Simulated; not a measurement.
Relaxed free-standing sheet of TaS$_{2}$:

```
CELL_PARAMETERS angstrom
3.31214 0.00000 0.00000
-1.65607 2.86840 0.00000
0.00000 0.00000 32.26624
ATOMIC_POSITIONS crystal
S 0.00000 0.00000 0.45142
Ta 0.66667 0.33333 0.49997
S 0.00000 0.00000 0.54852
```

These are results of DFT PBE+D3(BJ), scalar-relativistic, plane waves, PAW, not measurements. Cutoff 420 eV; k points 15×15×1 on the computed 3-atom cell (Γ-centred); Gaussian smearing, width 0.10 eV; no spin polarisation. No periodic images along c.

```yaml
Band_gap_on_the_sampled_k_points: none (metal)
Work_function: 5.91 eV
Bader_charges_e: S1 -0.88, Ta2 1.76, S3 -0.88
```

Path Γ–M–K–Γ, 16 steps a segment, one row in 4; levels in eV from the Fermi level, bands counted among those of the PAW valence electrons:

| k (1/Å) | point | band 10 | band 11 | band 12 | band 13 | band 14 | band 15 |
| --- | --- | --- | --- | --- | --- | --- | --- |
| 0.000 | Γ | -1.58 | -1.26 | -1.26 | 0.99 | 3.31 | 3.31 |
| 0.274 |  | -2.20 | -1.59 | -1.05 | 0.76 | 3.08 | 3.26 |
| 0.548 |  | -2.22 | -1.74 | -1.27 | 0.01 | 3.10 | 3.17 |
| 0.821 |  | -2.71 | -1.51 | -1.34 | -0.41 | 3.44 | 3.62 |
| 1.095 | M | -2.89 | -1.58 | -1.21 | -0.27 | 3.72 | 4.09 |
| 1.253 |  | -2.90 | -1.64 | -1.58 | -0.08 | 3.62 | 4.14 |
| 1.411 |  | -2.88 | -2.47 | -1.61 | 0.20 | 3.26 | 4.35 |
| 1.569 |  | -3.24 | -2.80 | -1.72 | 0.51 | 2.75 | 4.33 |
| 1.728 | K | -3.46 | -2.74 | -1.79 | 0.71 | 2.46 | 4.25 |
| 2.044 |  | -2.93 | -2.84 | -1.46 | 0.11 | 3.16 | 4.06 |
| 2.360 |  | -2.81 | -1.97 | -1.05 | -0.05 | 2.80 | 3.55 |
| 2.676 |  | -2.15 | -1.80 | -0.98 | 0.68 | 3.02 | 3.24 |
| 2.992 | Γ | -1.58 | -1.26 | -1.26 | 0.99 | 3.31 | 3.31 |

Spin-orbit coupling is left out, which matters for the bands of heavy elements. Spin polarisation was left out, and a magnetic state may lie lower.

Time and hardware: the PBE+D3(BJ) single point behind this (3 atoms in its input) took 54 s (wall time) on one thread (processor not recorded). The command was `dft run input.yaml --threads 1 --pin off --max-ram 3072MiB --backend cpu --events-out ev --progress --plain --runs-dir out`. The program was a development build.
